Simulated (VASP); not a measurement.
Write the native input for VASP 6.6.1 that does the following.

- Task: relaxation of cell and atoms
- Functional: PBEsol
- Potentials or basis: VASP PAW PBE potentials, release 64 (Ta_pv, Ru_pv)
- Cutoff: 600 eV
- k mesh: 9 × 9 × 8
- Occupations: methfessel-paxton, width 0.2 eV
- Spin: no spin polarisation
- Further INCAR settings: ALGO = Normal; EDIFF = 1e-06; IBRION = 2; EDIFFG = -0.01; NSW = 60; ISIF = 3

The structure of TaRu lies in POSCAR:

```
TaRu
1.0
    3.0070032000      0.0213436500      0.1366946700
    0.0213436500      3.0780519900      0.1750795400
    0.1517386900      0.1943480400      3.4122499100
Ta Ru
1 1
Direct
    0.5003211100      0.4999382500      0.4995223100
    0.9996788900      0.0000617500      0.0004776900
```

The cell isn't the ideal one: cell sheared at random, sigma 0.1, atoms nudged by 0.01 Å.

One way to write it, as run:

INCAR

```
PREC = Accurate
ENCUT = 600
EDIFF = 1E-6
ISMEAR = 1
SIGMA = 0.2
LREAL = False
LASPH = True
NELM = 60
ALGO = Normal
ISIF = 3
LWAVE = False
LCHARG = False
GGA = PS
IBRION = 2
NSW = 60
EDIFFG = -0.01
```

KPOINTS

```
Automatic mesh
0
Gamma
  9 9 8
```

Potentials or basis: VASP PAW PBE potentials, release 64 (Ta_pv, Ru_pv).

The run is started by

```console
$ cat potpaw_PBE.64/Ta_pv/POTCAR potpaw_PBE.64/Ru_pv/POTCAR > POTCAR
$ mpirun -np 1 vasp_std > vasp.out
```

It gave:

| Property | Result |
| --- | --- |
| Relaxed volume | 15.50 Å³/atom |
| Relaxed cell | a = 3.029 Å, b = 3.030 Å, c = 3.379 Å, α = 90.00°, β = 90.00°, γ = 89.99° |
| Space group after relaxing (to 0.05 Å) | P4/mmm (No. 123) |
| Energy gained by relaxing | 81.8 meV/atom |
| Ionic steps | 10 |
| Pressure after relaxing | 0.0 GPa |
| Band gap on the k mesh | none (metal or under the smearing width) |

Caveat: the PAW data sets were made with another functional, which shifts forces and pressure a little.

Run time: 14 min on 1 thread of AMD EPYC 7R13 Processor (Zen 3) (shared host), peak memory 0.32 GiB.
